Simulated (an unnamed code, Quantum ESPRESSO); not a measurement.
IrSn2 and the pressure, program beside program

The cell as given:

The structure is cubic, space group Fm-3m (No. 225). Conventional cell: a = 6.338 Å, b = 6.338 Å, c = 6.338 Å, α = 90.00°, β = 90.00°, γ = 90.00°. Ir (site symmetry m-3m) is surrounded by 8 Sn at 2.74 Å. Sn (site symmetry -43m) is surrounded by 4 Ir at 2.74 Å.

Kept alike: task relaxation of cell and atoms; functional PBEsol; k mesh 7 × 7 × 7; occupations fermi-dirac, width 0.05 eV; no spin polarisation. The mesh is that of the run's cell of 3 atoms. No spin-orbit coupling.

- A: unnamed code, all-electron LAPW, scalar-relativistic
- B: Quantum ESPRESSO, GBRV 1.5 PBEsol, cutoff 1061 eV

```csv
pressure (GPa),A: volume (Å³/atom),B: volume (Å³/atom)
0,21.248,21.170
5,20.516,20.456
10,19.924,19.877
20,18.972,18.947
30,18.220,18.207
```

Values hold for each row's relaxed cell, which stops near the pressure aimed at. The runs follow the start's structure, whether or not it is the stable one at these pressures.

**Question.** How large is the effect of the pressure, and do the programs agree on it?

**Answer.** From 0 to 30 GPa the volume moves by -3.028 in A, -2.963 in B (Å³/atom). Row by row the programs differ by 0.013 to 0.078, and over this span the shifts, as printed, agree within about 2 %.

Wall-clock times with 3 atoms in the input: PBEsol cell relaxation in the unnamed code (5 runs), 20 to 30 s each on 2 threads. They ran on Arm Neoverse V1. The hosts were shared, and the unnamed code was a development build. The version of Quantum ESPRESSO was 7.5.
